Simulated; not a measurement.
# ZnPt3: all-electron results

```
Zn Pt
1.0
     3.89300    0.00000    0.00000
     0.00000    3.89300    0.00000
     0.00000    0.00000    3.89300
Zn Pt
1 3
Direct
  0.00000 0.00000 0.00000
  0.00000 0.50000 0.50000
  0.50000 0.00000 0.50000
  0.50000 0.50000 0.00000
```

Atom numbers follow the list: Zn1, Pt2, Pt3, Pt4.

Conventional cell: a = 3.893 Å, b = 3.893 Å, c = 3.893 Å, α = 90.00°, β = 90.00°, γ = 90.00°. Zn (atom 1) has 12 Pt at 2.75 Å as nearest neighbours. Pt (atom 2) is surrounded by 4 Zn at 2.75 Å and 8 Pt at 2.75 Å.

The geometry is COD entry 1522607, unchecked; take it as a test cell.

No spin–orbit coupling, which matters for the heavy atoms here.

All numbers are computed: DFT, PBE, all-electron LAPW, scalar-relativistic; DFT, PBE, PAW with the program's default frozen-core files, scalar-relativistic.

For LAPW: a Γ-centred 9×9×9 k mesh, Fermi–Dirac smearing of 0.03 eV, basis error target 1 meV/atom, no spin polarisation. PAW takes a cutoff of 420 eV at this cell. The runs share mesh, smearing and spin set-up. Values come from LAPW unless marked.

* Pressure at this cell: 6.18 GPa
* Band gap: none: bands cross the Fermi level, a metal
* Density of states at the Fermi level (0.2 eV bin): 4.29 states/eV per cell
* Löwdin charges (with 0.75 e of the cell spilling out of the atomic basis, so their sizes and signs hang on that basis): Zn1 1.01, Pt2 -0.08 e
* Bader charges (from the PAW run): Zn1 +0.76, Pt2 -0.25 e
* Volume per atom: 14.75 Å³

Time and hardware: of two timed runs behind this (inputs of 4 atoms), the shorter took 20 s of wall time and the longer 54 s, on one thread (processor not recorded). Launch command: `dft run input.yaml --threads 1 --pin off --max-ram 3072MiB --backend cpu --events-out ev --progress --plain --runs-dir out`. The program was a development build.
